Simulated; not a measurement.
The following input was run with an electronic-structure code.

```yaml
crystal:
  lattice:
    - [2.89602, 0.0, 0.0]
    - [0.0, 2.89602, 0.0]
    - [0.0, 0.0, 3.4656492]
  atoms:
    - { symbol: Nb, position: [0.0, 0.0, 0.0] }
    - { symbol: Ru, position: [0.5, 0.5, 0.5] }
basis:
  ecutwfc: 420
kpoints:
  mp_grid: { grid: [12, 12, 10] }
hamiltonian:
  xc: pbe
scf:
  occupations: { method: gaussian, width: 0.1 }
output:
  forces: true
  stress: true
  eigenvalues: true
```

It can be run as
```bash
dft run input.yaml --threads 1 --pin off --backend cpu --events-out ev --progress --plain --runs-dir out  # memory cap (--max-ram) not shown
```

All numbers below come from an electronic-structure code, DFT PBE, scalar-relativistic, plane waves, PAW.

Abridged output:

```
Pseudopotentials: kind: paw
Pseudopotential: Nb, paw, valence charge 13, recommended cutoff 420 eV (normal)
Pseudopotential: Ru, paw, valence charge 16, recommended cutoff 420 eV (normal)
Functional definition: PBE
Crystal: 2 atoms, lattice volume = 29.066 Å³
Basis set: ecut = 420 eV, 575 PW (Γ), exchange–correlation on 40×40×48 points (8 copies of the dense FFT grid, shifted against one another)
Bands: 19, of which v1, the nominal top of the filled ones, is band 15 counted from 1 (14 counted from 0)
Symmetry: 16 space group operations
Space group: P4/mmm (ITA 123), of the structure as read, at distance tolerance 3.1e-5 Å
k-points: 168 of 1440
Initial density: superposition of atomic densities (neutral atoms: chi_scale 0, normalization atom), corrected by the library's trained network
Initial wavefunctions: pseudopotential atomic-orbital guess
Functional: x = pbe(κ = 0.804, μ = 0.21951497), c = pbe(β = 0.06672455)
SCF iter   1: F=—  HF=-10431.096025 eV  |F-HF|=—  |Δ(HF+E_count)|=         —  Δρ=9.43e-3  dr2=4.23e-2  ethr=1.77e-3  ⟨swp⟩=5.0  Hψ=13190  notcnv=0
SCF iter   2: F=—  HF=-10431.095098 eV  |F-HF|=—  |Δ(HF+E_count)|=   9.26e-4  Δρ=6.89e-3  dr2=2.56e-2  ethr=1.46e-4  ⟨swp⟩=1.1  Hψ=4545  notcnv=0
SCF iter   3: F=—  HF=-10431.092291 eV  |F-HF|=—  |Δ(HF+E_count)|=   2.81e-3  Δρ=1.18e-3  dr2=3.21e-4  ethr=8.81e-5  ⟨swp⟩=1.3  Hψ=3248  notcnv=0
SCF iter   4: F=—  HF=-10431.092252 eV  |F-HF|=—  |Δ(HF+E_count)|=   3.91e-5  Δρ=1.54e-4  dr2=4.20e-6  ethr=1.11e-6  ⟨swp⟩=2.0  Hψ=4746  notcnv=0
SCF iter   5: F=—  HF=-10431.092321 eV  |F-HF|=—  |Δ(HF+E_count)|=   6.92e-5  Δρ=3.92e-5  dr2=1.85e-7  ethr=1.45e-8  ⟨swp⟩=2.0  Hψ=5116  notcnv=0
SCF iter   6: F=-10431.092321 eV  HF=-10431.092321 eV  |F-HF|=7.50e-9  |Δ(HF+E_count)|=   3.08e-8  Δρ=1.48e-5  dr2=2.82e-8  ethr=3.45e-10  ⟨swp⟩=5.6  Hψ=13725  notcnv=0
SCF 1 converged in 6 iterations: F = -10431.092321 eV  dr2 = 2.82e-8
SCF converged after 6 iterations
Free energy (F): -10431.092321 eV
Harris-Foulkes:  -10431.092321 eV  (|F-HF|=7.50e-9)
Internal energy: -10431.079588 eV  (E = F + TS)
E sigma→0 (E₀):  -10431.085954 eV
Entropy (-TS):   -0.012733 eV (-6.367 meV/atom)
Fermi energy:    22.635567 eV
--- Per-component energies (eV) ---
  E_band       = -80.524768
  E_kinetic    = 918.218953
  E_local      = -1934.330958  (includes V_loc(G=0)·N_el)
  E_nonlocal   = 463.119342
  E_hartree    = 629.815699
  E_xc         = -369.378294
  E_vxc        = -456.560393  (∫ρ·V_xc dr)
  E_paw        = -6534.857707  (= ΣΔE_a)
  E_vpaw       = -330.607788  (= ΣTr[D̂ρ^β])
  E_aug_tail   = -0.000176  (compensation charges beyond the density's cutoff)
  E_ewald      = -3603.666447
  E_smearing   = -0.012733  (= −TS)
--- Forces (eV/Å), atoms counted from 1 ---
  atom   1  Nb     0.00000000     0.00000000     0.00000000
  atom   2  Ru     0.00000000     0.00000000     0.00000000
--- Stress (GPa, compression-positive) ---
       29.331233       0.000000       0.000000
        0.000000      29.331233       0.000000
        0.000000       0.000000      23.021261
  P = ⅓ Tr σ = 27.2279 GPa (272.279 kbar)
--- Band table (eV; the first three rows and the last of 168) ---
  k-point 0: bands = ["-49.9820", "-32.3683", "-20.0721", "-19.8836", "-19.8836", "-8.3819", "-8.0447", "-8.0447", "15.2371", "16.5463", "16.9598", "20.3773", "20.3773", "21.9043", "22.6093", "24.7556", "26.9704", "27.2266", "27.2266"]
  k-point 1: bands = ["-49.9817", "-32.3685", "-20.0719", "-19.8828", "-19.8828", "-8.4051", "-8.0466", "-8.0466", "15.4243", "16.6831", "17.0486", "20.4369", "20.4369", "21.9495", "22.3934", "24.6632", "26.8169", "26.8169", "26.8764"]
  k-point 2: bands = ["-49.9809", "-32.3693", "-20.0712", "-19.8806", "-19.8806", "-8.4654", "-8.0516", "-8.0516", "15.9581", "17.0647", "17.3103", "20.6132", "20.6132", "21.8194", "22.0752", "24.3552", "25.9060", "25.9060", "26.6261"]
  k-point 167: bands = ["-49.9315", "-32.1733", "-20.1249", "-20.1249", "-20.0380", "-8.8227", "-8.8227", "-8.4233", "18.8232", "19.1061", "19.6485", "19.6485", "20.2848", "20.2848", "22.3833", "23.8310", "25.8714", "27.9801", "31.6913"]
```

The run converged.

Cost: the PBE single point behind this (2 atoms in its input) took 7 s of wall time on one thread (processor not recorded). The program was a development build.
